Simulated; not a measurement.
Input and command of a calculation (plane waves; scalar-relativistic PAW potentials unless the input names others):

```yaml
crystal:
  lattice:
    - [2.6115388115, 1.5077726358, 4.5982382895]
    - [-2.6115388115, 1.5077726358, 4.5982382895]
    - [0.0, -3.0155452716, 4.5982382895]
  atoms:
    - { symbol: Li, position: [0.75, 0.75, 0.75] }
    - { symbol: Li, position: [0.25, 0.25, 0.25] }
    - { symbol: Nb, position: [0.0, 0.0, 0.0] }
    - { symbol: Nb, position: [0.5, 0.5, 0.5] }
    - { symbol: O, position: [0.6304148134, 0.8695851866, 0.25] }
    - { symbol: O, position: [0.8695851866, 0.25, 0.6304148134] }
    - { symbol: O, position: [0.3695851866, 0.1304148134, 0.75] }
    - { symbol: O, position: [0.75, 0.3695851866, 0.1304148134] }
    - { symbol: O, position: [0.1304148134, 0.75, 0.3695851866] }
    - { symbol: O, position: [0.25, 0.6304148134, 0.8695851866] }
basis:
  ecutwfc: 420
kpoints:
  mp_grid: { grid: [6, 6, 6] }
hamiltonian:
  xc: pbe
scf:
  occupations: { method: gaussian, width: 0.02 }
  mixing: { algorithm: anderson, beta: 0.005, ndim: 1 }
  max_iter: 75
output:
  forces: true
  eigenvalues: true
  stress: true
```

```bash
dft run input.yaml --threads 1 --pin off --max-ram 2560MiB --backend cpu --events-out ev --progress --plain --runs-dir out
```

Abridged log:
```
Pseudopotentials: kind: paw
Pseudopotential: Li, paw, valence charge 3, recommended cutoff 420 eV (normal)
Pseudopotential: Nb, paw, valence charge 13, recommended cutoff 420 eV (normal)
Pseudopotential: O, paw, valence charge 6, recommended cutoff 420 eV (normal)
Functional definition: PBE
Crystal: 10 atoms, lattice volume = 108.636 Å³
Basis set: ecut = 420 eV, 2133 PW (Γ), exchange–correlation on 80×80×80 points (8 copies of the dense FFT grid, shifted against one another)
Bands: 44, of which v1, the nominal top of the filled ones, is band 34 counted from 1 (33 counted from 0)
Symmetry: 12 space group operations
Space group: R-3c (ITA 167), of the structure as read, at distance tolerance 4.8e-5 Å
k-points: 32 of 216
Initial density: superposition of atomic densities (neutral atoms: chi_scale 0, normalization atom), corrected by the library's trained network
Initial wavefunctions: pseudopotential atomic-orbital guess
Functional: x = pbe(κ = 0.804, μ = 0.21951497), c = pbe(β = 0.06672455)
SCF iter   1: F=—  HF=-12929.181256 eV  |F-HF|=—  |Δ(HF+E_count)|=         —  Δρ=1.34e-3  dr2=7.06e-4  ethr=1.77e-3  ⟨swp⟩=6.4  Hψ=5662  notcnv=0  defer=5
SCF iter   2: F=—  HF=-12929.181355 eV  |F-HF|=—  |Δ(HF+E_count)|=   9.84e-5  Δρ=1.34e-3  dr2=7.30e-4  ethr=1.04e-6  ⟨swp⟩=2.1  Hψ=2756  notcnv=0  defer=66
SCF iter   3: F=—  HF=-12929.181368 eV  |F-HF|=—  |Δ(HF+E_count)|=   1.31e-5  Δρ=1.33e-3  dr2=7.22e-4  ethr=1.04e-6  ⟨swp⟩=1.0  Hψ=1295  notcnv=0  defer=66
SCF iter   4: F=—  HF=-12929.181380 eV  |F-HF|=—  |Δ(HF+E_count)|=   1.24e-5  Δρ=1.33e-3  dr2=7.16e-4  ethr=1.04e-6  ⟨swp⟩=1.0  Hψ=1295  notcnv=0  defer=36
automatic band count: iteration 4 solves 43 bands in place of 44: the levels show a gap, and the empty bands left out lie too high to hold charge; the band table lists the bands solved (type scf.n_extra_bands for more)
SCF iter   5: F=—  HF=-12929.181394 eV  |F-HF|=—  |Δ(HF+E_count)|=   1.33e-5  Δρ=1.32e-3  dr2=7.08e-4  ethr=1.04e-6  ⟨swp⟩=1.0  Hψ=1295  notcnv=0  defer=36
SCF iter   6: F=—  HF=-12929.181406 eV  |F-HF|=—  |Δ(HF+E_count)|=   1.28e-5  Δρ=1.31e-3  dr2=7.02e-4  ethr=1.04e-6  ⟨swp⟩=1.0  Hψ=1295  notcnv=0  defer=36
SCF iter   7: F=—  HF=-12929.181418 eV  |F-HF|=—  |Δ(HF+E_count)|=   1.20e-5  Δρ=1.31e-3  dr2=6.95e-4  ethr=1.03e-6  ⟨swp⟩=1.0  Hψ=1295  notcnv=0  defer=36
SCF iter   8: F=—  HF=-12929.181431 eV  |F-HF|=—  |Δ(HF+E_count)|=   1.28e-5  Δρ=1.30e-3  dr2=6.89e-4  ethr=1.02e-6  ⟨swp⟩=1.0  Hψ=1295  notcnv=0  defer=36
   ...
SCF iter  30: F=—  HF=-12929.181675 eV  |F-HF|=—  |Δ(HF+E_count)|=   1.01e-5  Δρ=1.17e-3  dr2=5.61e-4  ethr=8.33e-7  ⟨swp⟩=1.0  Hψ=1295  notcnv=0  defer=36
SCF iter  31: F=—  HF=-12929.181684 eV  |F-HF|=—  |Δ(HF+E_count)|=   9.27e-6  Δρ=1.17e-3  dr2=5.56e-4  ethr=8.25e-7  ⟨swp⟩=1.0  Hψ=1295  notcnv=0  defer=36
SCF iter  32: F=—  HF=-12929.181694 eV  |F-HF|=—  |Δ(HF+E_count)|=   9.49e-6  Δρ=1.16e-3  dr2=5.51e-4  ethr=8.18e-7  ⟨swp⟩=7.7  Hψ=5219  notcnv=0
Mixer restart at iter 32: flushing history
automatic band count: iteration 32 solves 44 bands in place of 43: the mixing has stalled, and the SCF is to minimise its free energy, so it keeps every band
iteration 32: the SCF's residuals had fallen too slowly under its mixing. It goes on by minimising its free energy, and can end on another state than longer mixing would; under `scf.algorithm: density_mixing` no SCF does so, but by `scf.convergence.dm_fallback`
SCF iter  33: F=—  HF=-12929.182787 eV  |F-HF|=—  |Δ(HF+E_count)|=   1.09e-3  Δρ=2.42e-4  dr2=3.81e-5  ethr=8.11e-7  ⟨swp⟩=4.3  Hψ=7051  notcnv=0
SCF iter  34: F=—  HF=-12929.182778 eV  |F-HF|=—  |Δ(HF+E_count)|=   8.09e-6  Δρ=1.10e-4  dr2=8.89e-6  ethr=5.60e-8  ⟨swp⟩=3.2  Hψ=4611  notcnv=0
SCF iter  35: F=—  HF=-12929.182776 eV  |F-HF|=—  |Δ(HF+E_count)|=   2.72e-6  Δρ=1.47e-5  dr2=3.92e-7  ethr=1.31e-8  ⟨swp⟩=2.3  Hψ=4178  notcnv=0
SCF iter  36: F=-12929.182776 eV  HF=-12929.182776 eV  |F-HF|=3.53e-10  |Δ(HF+E_count)|=   1.22e-7  Δρ=1.01e-6  dr2=5.62e-10  ethr=1.47e-10  ⟨swp⟩=3.5  Hψ=4542  notcnv=0
SCF iter  37: F=-12929.182776 eV  HF=-12929.182776 eV  |F-HF|=3.51e-10  |Δ(HF+E_count)|=  1.82e-12  Δρ=1.01e-6  dr2=5.59e-10  ethr=1.00e-12  ⟨swp⟩=1.4  Hψ=4728  notcnv=0
SCF 1 converged in 37 iterations: F = -12929.182776 eV  dr2 = 5.59e-10
SCF converged after 37 iterations
Free energy (F): -12929.182776 eV
Harris-Foulkes:  -12929.182776 eV  (|F-HF|=3.51e-10)
Internal energy: -12929.182776 eV  (E = F + TS)
E sigma→0 (E₀):  -12929.182776 eV
Fermi energy:    8.415310 eV
--- Forces (eV/Å), atoms counted from 1 ---
  atom   1  Li     0.00000000     0.00000000     0.00000000
  atom   2  Li     0.00000000     0.00000000     0.00000000
  atom   3  Nb     0.00000000     0.00000000     0.00000000
  atom   4  Nb     0.00000000     0.00000000     0.00000000
  atom   5  O     -0.00162776     0.00000000     0.00000000
  atom   6  O      0.00081388     0.00140968     0.00000000
  atom   7  O      0.00162776     0.00000000     0.00000000
  atom   8  O     -0.00081388     0.00140968     0.00000000
  atom   9  O     -0.00081388    -0.00140968     0.00000000
  atom  10  O      0.00081388    -0.00140968     0.00000000
--- Stress (GPa, compression-positive) ---
        0.005723       0.000000       0.000000
        0.000000       0.005723       0.000000
        0.000000       0.000000       0.004910
  P = ⅓ Tr σ = 0.0055 GPa (0.055 kbar)
```

One setting here is unusual or wrong in general: mixing far too weak (scf.mixing: not typed → {"algorithm": "anderson", "beta": 0.005, "ndim": 1}). For this cell it did little harm to the result: the run converged in 37 SCF iterations with an energy at zero smearing within 0.01 meV/atom of the reference's, pressure 0.01 GPa, largest force 0.002 eV/Å, gap on the mesh 2.51 eV. A reference run on usual settings, whose relaxation ended at this geometry, converged, and the end of its own relaxation has pressure 0.01 GPa, largest force 0.002 eV/Å, gap on the mesh 2.51 eV.

The run took 26 s on 1 thread of Intel(R) Xeon(R) 6975P-C (Granite Rapids), on a shared host, peak memory 0.69 GiB.